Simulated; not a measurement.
**ZrZnF₆: input, output and frames of a trajectory**

These are results of an electronic-structure code, DFT PBE, scalar-relativistic, plane waves, PAW, not measurements. The runs took a 420 eV cutoff, a shifted (0.5, 0.5, 0.0 steps) 2×2×1 mesh and Fermi–Dirac smearing (0.069 eV). The mesh is coarse. No spin polarisation.

16 atoms, starting at 1.02 times the perfect crystal's volume (space group Fm-3m, the cell as given, not relaxed at this level); Langevin thermostat and barostat at 800 K (friction 0.02 fs⁻¹), target pressure 0 GPa; 65 steps of 2 fs. The run is short and not equilibrated. The steps keep the starting cell's plane waves.

The calculation finished and met its thresholds.

Time: 2.7 min on 4 threads of Arm Neoverse N1 (shared host), peak memory 0.65 GiB.

Command:
```bash
dft run input.yaml --threads 4 --pin off --max-ram 5120MiB --backend cpu --events-out ev --progress --plain --runs-dir out
```

Input:
```yaml
crystal:
  lattice:
    - [-4.0555783087, 0.0, 4.0555783087]
    - [-4.0555783087, 0.0, -4.0555783087]
    - [0.0, -8.1111566174, 0.0]
  atoms:
    - { symbol: Zr, position: [0.5, 0.5, 0.5] }
    - { symbol: Zr, position: [0.0, 0.0, 0.0] }
    - { symbol: Zn, position: [0.5, 0.5, 0.0] }
    - { symbol: Zn, position: [0.0, 0.0, 0.5] }
    - { symbol: F, position: [0.75013986, 0.75013986, 0.0] }
    - { symbol: F, position: [0.25013986, 0.25013986, 0.5] }
    - { symbol: F, position: [0.24986014, 0.24986014, 0.0] }
    - { symbol: F, position: [0.74986014, 0.74986014, 0.5] }
    - { symbol: F, position: [0.5, 0.5, 0.25013986] }
    - { symbol: F, position: [0.0, 0.0, 0.75013986] }
    - { symbol: F, position: [0.5, 0.5, 0.74986014] }
    - { symbol: F, position: [0.0, 0.0, 0.24986014] }
    - { symbol: F, position: [0.24986014, 0.75013986, 0.0] }
    - { symbol: F, position: [0.74986014, 0.25013986, 0.5] }
    - { symbol: F, position: [0.75013986, 0.24986014, 0.0] }
    - { symbol: F, position: [0.25013986, 0.74986014, 0.5] }
basis:
  ecutwfc: 420
kpoints:
  mp_grid: { grid: [2, 2, 1], shift: [0.5, 0.5, 0.0] }
hamiltonian:
  xc: pbe
scf:
  occupations: { method: fermi_dirac, width: 0.0689 }
  lower_state_search: "off"
  convergence: { dr2_threshold: 1.0e-07 }
output:
  forces: true
  stress: true
md:
  timestep: 2.0
  n_steps: 65
  ensemble: npt_langevin
  temperature: 800.0
  initial_velocities: maxwell_boltzmann
  seed: 15306
  friction: 0.02
  pressure: 0.0
```

Output (its end):
```
...
Fermi energy:    3.451466 eV
--- Per-component energies (eV) ---
  E_band       = -1104.268696
  E_kinetic    = 3398.613557
  E_local      = -15281.938024  (includes V_loc(G=0)·N_el)
  E_nonlocal   = 2280.507986
  E_hartree    = 5989.080267
  E_xc         = -1548.801591
  E_vxc        = -1704.350850  (∫ρ·V_xc dr)
  E_paw        = -11986.117654  (= ΣΔE_a)
  E_vpaw       = -1775.289110  (= ΣTr[D̂ρ^β])
  E_aug_tail   = 0.024083  (compensation charges beyond the density's cutoff)
  E_ewald      = -7574.018525
  E_smearing   = -0.000000  (= −TS)
  E_closure    = -0.000000  (closes the sum)
  Σ components = -24722.649902   (vs F -24722.649902, Δ=0.00e0)
--- Forces (eV/Å), atoms counted from 1 ---
  atom   1  Zr     2.57147682    -2.36210237     0.26002149
  atom   2  Zr    -0.70941480    -3.24218858    -0.36305431
  atom   3  Zn     0.24281401    -0.03964732     0.49556259
  atom   4  Zn    -0.93325682     1.42340571     1.64976106
  atom   5  F     -1.15178234    -0.77946935    -0.66104153
  atom   6  F     -0.82516713     0.57410236    -0.07609457
  atom   7  F      0.99553422     0.05537083    -0.07119788
  atom   8  F     -0.48409979    -0.36719034    -0.30664276
  atom   9  F      0.12054947     0.50711619     0.10512211
  atom  10  F     -0.02269848     0.91685548     0.04623161
  atom  11  F     -0.48642405     2.06671808     0.04516989
  atom  12  F      0.57737029     1.16873285    -0.44177567
  atom  13  F     -0.13402700     0.17565581     0.10011636
  atom  14  F      0.16546395    -0.07941169    -2.18394368
  atom  15  F      0.37806939     0.21074878     1.03550093
  atom  16  F     -0.30440096    -0.22862440     0.36622018
  max |Σ_I F_I| component: 7.21e-5 eV/Å
--- Stress (GPa, compression-positive) ---
       -0.506892       0.381905      -0.563966
        0.381905       2.004461       0.045946
       -0.563966       0.045946       0.905147
  P = ⅓ Tr σ = 0.8009 GPa (8.009 kbar)
--- MD trajectory: 65 steps, t = 0.0 → 130.0 fs ---
  final state: T = 697.0 K   F+E_penalty+E_count = -24722.65084967 eV   E_kin = 1.441554 eV
  conserved energy: peak-to-peak 5.822e-3 eV (3.639e-4 eV/atom) over 130.0 fs
  cell: V = 260.4908 Å³ at the end; means of 66 rows, the approach among them: V = 266.5660 Å³, P_inst = 0.9590 GPa
  mean static stress (GPa): xx 0.3717  yy 0.6889  zz 0.3333  yz -0.2347  xz 0.0335  xy 0.0482
  the result is of one more SCF, on plane waves selected at the last cell: its energy does not rank with the rows'
```

Frames along the run (Å, eV/Å; dE is the potential energy from the first frame):

```xyz
16
Lattice="-4.056 0.000 4.056 -4.056 0.000 -4.056 0.000 -8.111 0.000" Properties=species:S:1:pos:R:3:forces:R:3 pbc="T T T" time_fs=0.00 dE_eV=0.0000 T_K=750
Zr   -4.056   -4.056    0.000    0.000    0.000    0.000
Zr    0.000    0.000    0.000    0.000    0.000    0.000
Zn   -4.056    0.000    0.000    0.000    0.000    0.000
Zn    0.000   -4.056    0.000    0.000    0.000    0.000
F    -6.085    0.000    0.000   -0.183    0.000    0.000
F    -2.029   -4.056    0.000   -0.183    0.000    0.000
F    -2.027    0.000    0.000    0.183    0.000    0.000
F    -6.082   -4.056    0.000    0.183    0.000    0.000
F    -4.056   -2.029    0.000    0.000   -0.229    0.000
F     0.000   -6.085    0.000    0.000   -0.229    0.000
F    -4.056   -6.082    0.000    0.000    0.229    0.000
F     0.000   -2.027    0.000    0.000    0.229    0.000
F    -4.056    0.000   -2.029    0.000    0.000   -0.183
F    -4.056   -4.056    2.027    0.000    0.000   -0.183
F    -4.056    0.000    2.029    0.000    0.000    0.183
F    -4.056   -4.056   -2.027    0.000    0.000    0.183
16
Lattice="-4.057 0.000 4.057 -4.057 0.000 -4.057 0.000 -8.115 0.000" Properties=species:S:1:pos:R:3:forces:R:3 pbc="T T T" time_fs=10.00 dE_eV=0.4068 T_K=527
Zr   -4.043   -4.086    0.005   -0.203    0.608   -0.352
Zr   -0.028   -0.001   -0.016   -0.650    0.713    1.561
Zn   -4.071    0.000    0.005   -0.388   -0.221    0.109
Zn    0.018   -4.025    0.015   -0.042   -0.027   -0.255
F    -6.163   -0.054   -0.146    0.422    0.126    0.434
F    -2.017   -4.073   -0.031   -0.564    0.051    0.072
F    -2.114    0.075    0.001    1.318   -0.047    0.069
F    -6.090   -3.996    0.101    0.690   -0.047   -0.239
F    -4.053   -1.991   -0.047    0.027   -1.160    0.173
F     0.048   -5.997   -0.040   -0.066   -1.505    0.079
F    -4.045   -6.124    0.006   -0.180    0.738    0.068
F    -0.031   -2.023   -0.080   -0.126    0.412    0.208
F    -4.068   -0.048   -1.967    0.007    0.116   -1.414
F    -4.098   -4.077    2.013    0.202    0.063   -0.253
F    -4.031   -0.052    2.109   -0.340    0.128   -1.250
F    -4.073   -4.094   -2.059   -0.106    0.054    0.990
16
Lattice="-4.060 0.000 4.060 -4.060 0.000 -4.060 0.000 -8.120 0.000" Properties=species:S:1:pos:R:3:forces:R:3 pbc="T T T" time_fs=20.00 dE_eV=0.6841 T_K=384
Zr   -4.021   -4.102    0.000   -0.846    0.869   -0.329
Zr   -0.068    0.001    0.002   -0.121    0.567    0.813
Zn   -4.072   -0.004    0.004   -0.796   -0.441    0.388
Zn    0.021   -4.026    0.031    0.161    0.114   -0.473
F    -6.223   -0.099   -0.269    0.572    0.303    0.741
F    -2.020   -4.013   -0.071   -0.268   -0.032    0.080
F    -2.138    0.123    0.016    1.548   -0.129    0.045
F    -6.095   -3.916    0.155    0.711   -0.261   -0.347
F    -4.072   -1.984   -0.067    0.143   -1.391    0.217
F     0.059   -6.003   -0.066   -0.113   -1.268    0.208
F    -4.007   -6.158    0.067   -0.281    1.152   -0.107
F    -0.011   -2.004   -0.173   -0.328    0.031    0.445
F    -4.078   -0.088   -1.945    0.054    0.209   -1.813
F    -4.110   -4.106    1.972    0.291    0.079    0.365
F    -4.047   -0.069    2.103   -0.613    0.248   -0.937
F    -4.130   -4.093   -2.048   -0.113   -0.051    0.705
16
Lattice="-4.064 0.000 4.064 -4.064 0.000 -4.064 0.000 -8.128 0.000" Properties=species:S:1:pos:R:3:forces:R:3 pbc="T T T" time_fs=30.00 dE_eV=0.6630 T_K=535
Zr   -4.004   -4.091    0.001   -1.386    0.413   -0.540
Zr   -0.115    0.005    0.050    1.678   -0.002   -1.115
Zn   -4.049   -0.019    0.007   -0.920   -0.281    0.412
Zn    0.024   -4.039    0.019    0.363    0.121   -0.270
F    -6.285   -0.074   -0.316    0.950    0.250    0.726
F    -2.036   -3.939   -0.086    0.467   -0.147    0.047
F    -2.063    0.169    0.077   -0.600   -0.106   -0.143
F    -6.083   -3.818    0.160    0.215   -0.483   -0.292
F    -4.072   -2.038   -0.076    0.264   -0.279    0.109
F     0.077   -6.071   -0.023   -0.168   -0.187    0.154
F    -4.021   -6.148    0.098   -0.154    0.647   -0.300
F     0.002   -1.995   -0.221   -0.444   -0.259    0.550
F    -4.101   -0.054   -2.001    0.202    0.040   -0.280
F    -4.117   -4.168    1.937    0.259    0.092    1.336
F    -4.092   -0.090    2.044   -0.683    0.296   -0.164
F    -4.194   -4.102   -2.009   -0.043   -0.117   -0.228
16
Lattice="-4.065 0.000 4.065 -4.065 0.000 -4.065 0.000 -8.130 0.000" Properties=species:S:1:pos:R:3:forces:R:3 pbc="T T T" time_fs=40.00 dE_eV=0.9682 T_K=501
Zr   -4.016   -4.087   -0.008   -0.764   -0.388    0.312
Zr   -0.136    0.017    0.066    3.015   -0.778   -2.847
Zn   -4.038   -0.031    0.010   -1.044    0.001    0.336
Zn    0.039   -4.040    0.023    0.253    0.072   -0.316
F    -6.273   -0.002   -0.296    0.788   -0.004    0.554
F    -2.034   -3.922   -0.119    0.507   -0.231    0.041
F    -2.025    0.212    0.119   -2.221   -0.051   -0.241
F    -6.038   -3.740    0.174   -0.640   -0.574   -0.127
F    -4.066   -2.120   -0.072    0.364    1.602   -0.006
F     0.080   -6.114    0.077   -0.117    0.557   -0.038
F    -4.065   -6.102    0.129   -0.045   -0.491   -0.500
F    -0.034   -2.025   -0.284   -0.306    0.187    0.697
F    -4.120    0.029   -2.083    0.351   -0.277    1.847
F    -4.094   -4.273    1.947    0.290    0.229    1.357
F    -4.149   -0.085    2.007   -0.487    0.265    0.030
F    -4.294   -4.131   -1.969    0.055   -0.120   -1.098
16
Lattice="-4.070 0.000 4.070 -4.070 0.000 -4.070 0.000 -8.141 0.000" Properties=species:S:1:pos:R:3:forces:R:3 pbc="T T T" time_fs=50.00 dE_eV=0.9344 T_K=558
Zr   -4.026   -4.093   -0.020   -0.182   -0.894    1.529
Zr   -0.127    0.032    0.037    1.456   -0.624   -2.127
Zn   -4.048   -0.030    0.007   -1.023    0.128    0.029
Zn    0.059   -4.045    0.056    0.069   -0.030   -0.585
F    -6.252    0.090   -0.227    0.130   -0.273    0.419
F    -2.019   -3.916   -0.121    0.094   -0.304    0.002
F    -2.101    0.239    0.175   -0.135   -0.260   -0.395
F    -6.023   -3.707    0.190   -0.779   -0.535    0.060
F    -4.030   -2.139   -0.081    0.296    1.822    0.007
F     0.068   -6.121    0.148   -0.108    0.447   -0.144
F    -4.075   -6.101    0.163   -0.098   -0.395   -0.717
F    -0.070   -2.046   -0.286   -0.101    0.692    0.676
F    -4.197    0.083   -2.083    0.376   -0.453    1.081
F    -4.042   -4.407    2.002    0.227    0.639    0.489
F    -4.203   -0.055    1.969   -0.399    0.137    0.872
F    -4.384   -4.162   -1.951    0.179   -0.098   -1.196
16
Lattice="-4.074 0.000 4.074 -4.074 0.000 -4.074 0.000 -8.149 0.000" Properties=species:S:1:pos:R:3:forces:R:3 pbc="T T T" time_fs=60.00 dE_eV=0.9189 T_K=612
Zr   -4.056   -4.104   -0.019    0.090   -0.674    1.064
Zr   -0.116    0.030   -0.023    0.898   -0.124   -0.446
Zn   -4.057   -0.026   -0.012   -1.088    0.089   -0.297
Zn    0.073   -4.075    0.069   -0.139   -0.089   -0.617
F    -6.192    0.147   -0.118   -0.943   -0.455    0.066
F    -2.023   -3.969   -0.074   -0.584   -0.229   -0.185
F    -2.158    0.237    0.174    1.278   -0.327   -0.359
F    -6.056   -3.695    0.176   -0.079   -0.514    0.160
F    -4.006   -2.098   -0.103    0.193    0.487    0.037
F     0.067   -6.115    0.217   -0.119   -0.309   -0.447
F    -4.088   -6.123    0.184   -0.153    0.405   -0.756
F    -0.082   -2.079   -0.216   -0.040    1.264    0.426
F    -4.229    0.124   -2.058    0.302   -0.582   -0.357
F    -3.974   -4.479    2.070   -0.008    0.897   -0.404
F    -4.319   -0.038    1.939   -0.073    0.035    1.610
F    -4.430   -4.230   -2.022    0.464    0.125    0.504
16
Lattice="-4.071 0.000 4.071 -4.071 0.000 -4.071 0.000 -8.142 0.000" Properties=species:S:1:pos:R:3:forces:R:3 pbc="T T T" time_fs=70.00 dE_eV=1.0626 T_K=655
Zr   -4.099   -4.122    0.000    0.188    0.291    0.191
Zr   -0.099    0.037   -0.099    0.664    0.001    1.199
Zn   -4.063   -0.035   -0.039   -0.789    0.107   -0.551
Zn    0.068   -4.090    0.058   -0.325    0.097   -0.570
F    -6.161    0.143   -0.040   -1.176   -0.406   -0.228
F    -2.077   -4.046    0.011   -0.741   -0.047   -0.413
F    -2.145    0.198    0.193    1.149   -0.176   -0.368
F    -6.114   -3.675    0.182    0.882   -0.500    0.129
F    -3.979   -2.027   -0.148    0.024   -0.988    0.153
F     0.079   -6.107    0.256   -0.095   -0.677   -0.803
F    -4.124   -6.114    0.118   -0.178    0.530   -0.408
F    -0.078   -2.044   -0.121   -0.106    1.008    0.094
F    -4.227    0.140   -2.049    0.282   -0.550   -0.814
F    -3.914   -4.476    2.129   -0.309    0.790   -1.038
F    -4.377   -0.059    1.937    0.132    0.134    1.252
F    -4.397   -4.279   -2.119    0.397    0.387    2.175
16
Lattice="-4.059 0.000 4.059 -4.059 0.000 -4.059 0.000 -8.118 0.000" Properties=species:S:1:pos:R:3:forces:R:3 pbc="T T T" time_fs=80.00 dE_eV=1.0250 T_K=598
Zr   -4.133   -4.107    0.006   -0.368    1.132    0.006
Zr   -0.083    0.045   -0.138    0.334    0.256    1.822
Zn   -4.070   -0.044   -0.085   -0.364    0.575   -0.349
Zn    0.044   -4.082    0.054   -0.409    0.080   -0.345
F    -6.179    0.124   -0.007   -0.292   -0.342   -0.328
F    -2.189   -4.119    0.046    0.786    0.184   -0.404
F    -2.083    0.154    0.211    0.032    0.053   -0.365
F    -6.137   -3.667    0.251    0.737   -0.321    0.052
F    -3.975   -1.955   -0.167   -0.036   -1.777    0.165
F     0.111   -6.112    0.311   -0.119    0.159   -0.973
F    -4.150   -6.046    0.061   -0.266   -0.527   -0.128
F    -0.131   -1.952   -0.035   -0.017   -0.430   -0.010
F    -4.191    0.139   -2.060    0.239   -0.471   -0.407
F    -3.872   -4.397    2.128   -0.493    0.604   -0.662
F    -4.368   -0.090    1.948    0.150    0.251    0.164
F    -4.329   -4.288   -2.092    0.086    0.572    1.762
16
Lattice="-4.049 0.000 4.049 -4.049 0.000 -4.049 0.000 -8.099 0.000" Properties=species:S:1:pos:R:3:forces:R:3 pbc="T T T" time_fs=90.00 dE_eV=1.2874 T_K=519
Zr   -4.174   -4.074    0.024   -0.268    2.869   -0.199
Zr   -0.081    0.036   -0.141    0.920    1.168    1.014
Zn   -4.068   -0.016   -0.133   -0.204    0.160    0.232
Zn    0.025   -4.070    0.028   -0.668   -0.173    0.211
F    -6.184    0.143    0.010    0.411   -0.379   -0.363
F    -2.243   -4.218    0.051    1.731    0.346   -0.342
F    -1.995    0.113    0.217   -1.647    0.300   -0.202
F    -6.173   -3.661    0.321    0.368   -0.177   -0.063
F    -3.947   -1.978   -0.154   -0.064   -0.821    0.123
F     0.136   -6.112    0.359   -0.196    0.741   -0.998
F    -4.148   -5.933    0.026   -0.429   -3.058    0.015
F    -0.197   -1.877    0.002    0.099   -1.963    0.092
F    -4.169    0.118   -2.046    0.261   -0.377   -0.283
F    -3.888   -4.277    2.073   -0.436    0.382    0.404
F    -4.370   -0.149    1.924    0.294    0.413   -0.025
F    -4.268   -4.238   -2.011   -0.172    0.569    0.386
16
Lattice="-4.039 0.000 4.039 -4.039 0.000 -4.039 0.000 -8.079 0.000" Properties=species:S:1:pos:R:3:forces:R:3 pbc="T T T" time_fs=100.00 dE_eV=1.2158 T_K=586
Zr   -4.205   -4.024    0.025    0.282    0.615    0.267
Zr   -0.056    0.022   -0.134    0.550    1.245    0.755
Zn   -4.065   -0.001   -0.160   -0.045    0.232    0.785
Zn   -0.011   -4.062    0.006   -0.792   -0.230    0.368
F    -6.169    0.180    0.053    0.724   -0.527   -0.495
F    -2.226   -4.262    0.094    1.272    0.448   -0.408
F    -1.968    0.135    0.190   -1.755    0.312   -0.093
F    -6.201   -3.655    0.406    0.287   -0.153   -0.232
F    -3.947   -2.038   -0.103    0.028    0.524   -0.020
F     0.178   -6.069    0.386   -0.346    0.334   -1.013
F    -4.139   -5.956   -0.003   -0.440   -1.873    0.093
F    -0.249   -1.896    0.017    0.166   -1.663    0.030
F    -4.119    0.033   -2.042    0.149   -0.328   -0.544
F    -3.915   -4.179    2.013   -0.295    0.188    1.361
F    -4.385   -0.183    1.920    0.489    0.405    0.063
F    -4.264   -4.192   -1.923   -0.271    0.469   -0.918
16
Lattice="-4.033 0.000 4.033 -4.033 0.000 -4.033 0.000 -8.066 0.000" Properties=species:S:1:pos:R:3:forces:R:3 pbc="T T T" time_fs=110.00 dE_eV=1.2908 T_K=684
Zr   -4.237   -3.965    0.035    0.647   -2.329    1.708
Zr   -0.033    0.037   -0.127    0.271    0.047    1.052
Zn   -4.058    0.004   -0.176    0.015    0.454    0.898
Zn   -0.061   -4.081    0.012   -0.766    0.148    0.284
F    -6.100    0.246    0.120   -0.233   -0.791   -0.752
F    -2.193   -4.301    0.113    0.504    0.529   -0.376
F    -1.991    0.172    0.143   -0.573    0.138   -0.059
F    -6.234   -3.646    0.494    0.504   -0.254   -0.433
F    -3.969   -2.063   -0.057    0.180    1.500   -0.065
F     0.209   -6.037    0.388   -0.461    0.018   -0.860
F    -4.118   -6.072   -0.031   -0.422    0.635    0.151
F    -0.278   -1.960    0.046    0.255   -0.184   -0.197
F    -4.034   -0.064   -2.056   -0.040   -0.294   -0.827
F    -3.929   -4.103    2.008   -0.142   -0.002    1.447
F    -4.350   -0.172    1.929    0.607    0.256    0.370
F    -4.263   -4.111   -1.837   -0.345    0.129   -2.342
16
Lattice="-4.027 0.000 4.027 -4.027 0.000 -4.027 0.000 -8.054 0.000" Properties=species:S:1:pos:R:3:forces:R:3 pbc="T T T" time_fs=120.00 dE_eV=1.5510 T_K=776
Zr   -4.258   -3.932    0.056    1.636   -3.489    2.133
Zr   -0.022    0.073   -0.124    0.018   -1.528    1.286
Zn   -4.058    0.010   -0.192    0.176    0.009    0.647
Zn   -0.100   -4.104    0.030   -0.669    0.850    0.532
F    -6.033    0.307    0.122   -1.037   -0.915   -0.747
F    -2.133   -4.335    0.113   -0.679    0.540   -0.188
F    -2.013    0.173    0.117    0.205    0.027   -0.063
F    -6.177   -3.665    0.589    0.083   -0.340   -0.510
F    -4.017   -2.062   -0.035    0.280    1.827    0.019
F     0.153   -6.035    0.338   -0.236   -0.065   -0.470
F    -4.094   -6.155   -0.031   -0.346    2.134    0.084
F    -0.339   -2.062    0.072    0.464    1.073   -0.400
F    -3.947   -0.177   -2.087   -0.099   -0.125   -0.713
F    -3.941   -4.104    2.118    0.046   -0.022   -0.391
F    -4.260   -0.158    1.946    0.488    0.131    0.322
F    -4.260   -4.013   -1.832   -0.331   -0.107   -1.539
16
Lattice="-4.023 0.000 4.023 -4.023 0.000 -4.023 0.000 -8.047 0.000" Properties=species:S:1:pos:R:3:forces:R:3 pbc="T T T" time_fs=130.00 dE_eV=1.6512 T_K=697
Zr   -4.258   -3.946    0.111    2.571   -2.362    0.260
Zr   -0.014    0.086   -0.098   -0.709   -3.242   -0.363
Zn   -4.057    0.008   -0.215    0.243   -0.040    0.496
Zn   -0.104   -4.134    0.048   -0.933    1.423    1.650
F    -6.007    0.344    0.063   -1.152   -0.779   -0.661
F    -2.156   -4.363    0.148   -0.825    0.574   -0.076
F    -2.071    0.156    0.064    0.996    0.055   -0.071
F    -6.124   -3.683    0.626   -0.484   -0.367   -0.307
F    -4.044   -2.025   -0.025    0.120    0.507    0.105
F     0.053   -6.076    0.264   -0.023    0.917    0.046
F    -4.079   -6.124   -0.058   -0.486    2.067    0.045
F    -0.395   -2.088    0.052    0.577    1.169   -0.442
F    -3.877   -0.299   -2.152   -0.134    0.176    0.100
F    -3.944   -4.083    2.245    0.165   -0.079   -2.184
F    -4.182   -0.135    1.905    0.378    0.211    1.035
F    -4.255   -3.941   -1.881   -0.304   -0.229    0.366
```